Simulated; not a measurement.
**Structures of SnAu: which is lowest?**

Plane-wave DFT with scalar-relativistic PAW potentials, cutoff 420 eV, Γ-centred meshes chosen by cell and gap, Gaussian smearing with energies taken to zero width. Every cell was relaxed (cell and atoms) in a run of its own, within the symmetry of its start. Functional: PBEsol.

Relaxed structures (starts from databases or built by putting these elements on another compound's sites):
A. Pm-3m, 2 atoms in the computed cell, a = 3.486 Å; sites (symmetry × multiplicity) Sn m-3m × 1, Au m-3m × 1; start: built
B. P6_3/mmc, 4 atoms in the computed cell, a = 4.335 Å, c = 5.553 Å; sites (symmetry × multiplicity) Sn -6m2 × 2, Au -3m. × 2; start: database

Problem. Rank them by energy. Could pressure change the order?

Solution.
```tsv
structure	group	E − E(lowest) (meV/atom)	V (Å³/atom)	gap on mesh (eV)
B	P6_3/mmc	0.0	22.59	0.00
A	Pm-3m	152	21.18	0.00
```

B is lowest, 152 meV/atom under A. A is denser by 1.42 Å³/atom, so pressure favours it: ΔE/ΔV, with ΔE in eV and 1 eV/Å³ = 160.2 GPa, gives about 17 GPa for equal enthalpy if both cells were rigid; at such pressures compression changes ΔV much, so this is a scale only. Other structures may lie lower than all of these, and vibrations aren't counted.

Spin-orbit coupling is left out, which matters for the bands of heavy elements.

Time and hardware: of two timed runs behind this (PBEsol cell relaxation; inputs of 2 to 4 atoms), the shorter needed 16 s of wall time and the longer 25 s, on one thread of AMD EPYC 9R45 (Zen 5) or Arm Neoverse V1. Launch command of the longer: `dft run input.yaml --threads 1 --pin off --max-ram 3072MiB --backend cpu --events-out ev --progress --plain --runs-dir out`. The hosts were shared, and the program was a development build.
